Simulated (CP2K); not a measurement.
The system is TaRu.

```
Ta Ru
1.0
     3.18700    0.00000    0.00000
     0.00000    3.18700    0.00000
     0.00000    0.00000    3.18700
Ta Ru
1 1
Direct
  0.50000 0.50000 0.50000
  0.00000 0.00000 0.00000
```

Base run:

| Quantity | Value |
| --- | --- |
| Program | CP2K 2026.2 |
| Functional | AM05 |
| Potentials or basis | POTENTIAL_UZH Ta GTH-PBE-q13, Ru GTH-PBE-q16; TZVP-MOLOPT-PBE-GTH basis |
| Density cutoff | 9184 eV |
| k mesh | 8 × 8 × 8 |
| Occupations | fermi-dirac, width 0.05 eV |
| Spin | no spin polarisation |

Its results: band gap on the k mesh none (metal or under the smearing width); pressure -11.1 GPa.

Task: The run is repeated on the same cell with these changes: functional from AM05 to LDA. What comes out?

Result: Band gap on the k mesh none (metal or under the smearing width); pressure -13.9 GPa.

LDA binds more tightly than AM05, so the same cell stands under less pressure.

Caveats: the potentials were made for another functional, which shifts forces and pressure; the basis of atomic orbitals isn't converged, which shifts pressures, moduli and gaps; spin-orbit coupling is left out, which moves the levels of the heavy elements (some runs).

Wall times with 2 atoms in the input: LDA band structure, 68 s; AM05 single point, 69 s. They ran on one thread of Intel Xeon Platinum 8488C (Sapphire Rapids). Launch command of the longer: `OMP_NUM_THREADS=1 cp2k.psmp -i taru_scf.inp -o taru_scf.out`. The times give a sense of scale, and aren't a controlled comparison. The hosts were shared with other jobs.
